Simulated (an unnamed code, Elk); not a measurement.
**Deep levels in Au**

```
Au
1.0
     2.90000    0.00000    0.00000
    -1.45000    2.51147    0.00000
     0.00000    0.00000    4.88000
Au
2
Direct
  0.33333 0.66667 0.75000
  0.66667 0.33333 0.25000
```

Atom numbers follow the list: Au1, Au2.

The cell is COD entry 1545302, as deposited and not checked against the literature; nothing was relaxed.

Level of theory: DFT, PBE, all-electron APW+lo, Dirac cores, scalar-relativistic bands (Elk 11.2.3 with local patches).

Numerical set-up: a Γ-centred 11×11×6 k mesh, Fermi–Dirac smearing of 0.0816 eV, R·Kmax = 8 on the mean sphere radius, lmax = 10, no spin polarisation; the unnamed code's LAPW agrees with Elk's plain run of this crystal in finding no gap (where the two part, Elk's levels and gaps are left out).

Levels are Kohn–Sham eigenvalues in eV below the Fermi level. Cores are solved by the Dirac equation on point nuclei, without Breit or QED terms; the bands are scalar-relativistic. These are initial-state values: measured binding energies are usually larger (except deep s levels of the heaviest atoms), while splittings and shifts carry over better.

Au1 (sphere radius 2.53 bohr, 77.48 e inside): 1s 80655.4, 2s 14217.5, 2p1/2 13631.4, 2p3/2 11795.5, 3s 3353.6, 3p1/2 3090.6, 3p3/2 2685.4, 3d3/2 2249.8, 3d5/2 2162.7, 4s 725.88, 4p1/2 613.78, 4p3/2 516.61, 4d3/2 333.46, 4d5/2 315.36, 5s 105.31

**Question.** What are the spin–orbit splittings of the core shells of Au1?

**Answer.** 2p 1835.9 eV, 3p 405.2 eV, 3d 87.1 eV, 4p 97.2 eV, 4d 18.1 eV.

Shifts from these values (positive: deeper below the Fermi level) under changes of the run:

| change | Au1 1s (eV) | Au1 5s (eV) |
| --- | --- | --- |
| volume scaled by 1.06 | -0.17 | -0.20 |
| volume scaled by 0.97 | +0.09 | +0.11 |
| volume scaled by 1.03 | -0.08 | -0.10 |
| functional PBEsol | ? | +0.02 |
| functional LDA | ? | +0.11 |
| volume scaled by 0.9405 | +0.18 | +0.22 |
| volume scaled by 0.94 | +0.18 | +0.22 |
| volume scaled by 0.98 | +0.06 | +0.07 |
| volume scaled by 1.01 | -0.03 | -0.03 |
| volume scaled by 1.04 | -0.11 | -0.13 |
| volume scaled by 0.96 | +0.12 | +0.14 |
| volume scaled by 0.99 | +0.03 | +0.03 |
| volume scaled by 1.02 | -0.06 | -0.07 |

**Question.** Give the missing entry: row "functional PBEsol", column "Au1 1s (eV)".

**Answer.** -28.35.

**Question.** Give the missing entry: row "functional LDA", column "Au1 1s (eV)".

**Answer.** -64.93.

Wall time with 2 atoms in the input: unnamed code, 69 s, on one thread of Arm Neoverse N1 (where recorded). Time covers all that its run computed. Some hosts were shared with other jobs. The unnamed code was a development build.
